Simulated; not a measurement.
CaIrO3:

```xyz
10
Lattice="1.5733 -4.9345 0.0000 1.5733 4.9345 0.0000 0.0000 0.0000 7.3019" Properties=species:S:1:pos:R:3 pbc="T T T"
Ir    0.0000    0.0000    0.0000
Ir    0.0000    0.0000    3.6509
Ca    1.5733   -2.4692    1.8255
Ca    1.5733    2.4692    5.4764
O     1.5733   -1.2593    4.0197
O     1.5733    1.2593    0.3687
O     1.5733    1.2593    3.2822
O     1.5733   -1.2593    6.9332
O     1.5733    4.1884    1.8255
O     1.5733   -4.1884    5.4764
```

| Quantity | Value |
| --- | --- |
| Program | unnamed code |
| Task | single point |
| Functional | PBEsol |
| Potentials or basis | built-in PAW |
| Cutoff | 420 eV (not typed: the program's choice for these potentials) |
| k mesh | 9 × 9 × 4 |
| Occupations | fermi-dirac, width 0.05 eV |
| Spin | no spin polarisation |

On this cell: pressure -4.0 GPa; largest force 0.314 eV/Å; band gap on the k mesh none (metal or under the smearing width).

The same run follows on a disturbed copy (atoms moved at random, drawn with an rms of 0.05 Å):

```
CELL_PARAMETERS angstrom
1.57330 -4.93450 0.00000
1.57330 4.93450 0.00000
0.00000 0.00000 7.30190
ATOMIC_POSITIONS crystal
Ir 0.99500 0.00659 0.00325
Ir 0.99397 0.00177 0.49885
Ca 0.73610 0.24107 0.25153
Ca 0.25312 0.75082 0.74597
O 0.62622 0.37007 0.55557
O 0.36736 0.62308 0.05276
O 0.38051 0.63274 0.44552
O 0.62845 0.37650 0.94957
O 0.08441 0.93767 0.24523
O 0.92800 0.08296 0.74679
```

Q: What does the disturbed cell give?

A: The energy (extrapolated to zero smearing) moves by +12.9 meV/atom; pressure -3.4 GPa; largest force 1.596 eV/Å; band gap on the k mesh none (metal or under the smearing width).

Forces in eV/Å, atoms in the order of the input:
```
Ir  -0.053 -1.020 -1.226
Ir   0.487 -1.203 -0.172
Ca   0.255  0.004 -0.086
Ca   0.018  0.433  0.195
O    0.048  0.698 -0.612
O    0.241  0.214 -0.034
O   -0.433  0.201  0.073
O   -0.049  0.651  0.325
O   -0.346  0.086  0.945
O   -0.169 -0.064  0.593
```

Stress tensor (GPa, compression positive):
```
-0.59 -0.50  0.49
-0.50 -4.98 -0.20
 0.49 -0.20 -4.71
```

Caveats: the PAW data sets come from PBE, with cores solved anew for the run's functional, which leaves a small shift of forces and pressure.

Cost: of two timed runs behind this (PBEsol single point; inputs of 10 atoms), the shorter needed 7.5 s of wall time and the longer 29 s, on 4 threads of Arm Neoverse V2. Launch command: `dft run input.yaml --threads 4 --pin off --max-ram 11264MiB --backend cpu --events-out ev --progress --plain --runs-dir out`. The hosts were shared, and the program was a development build.
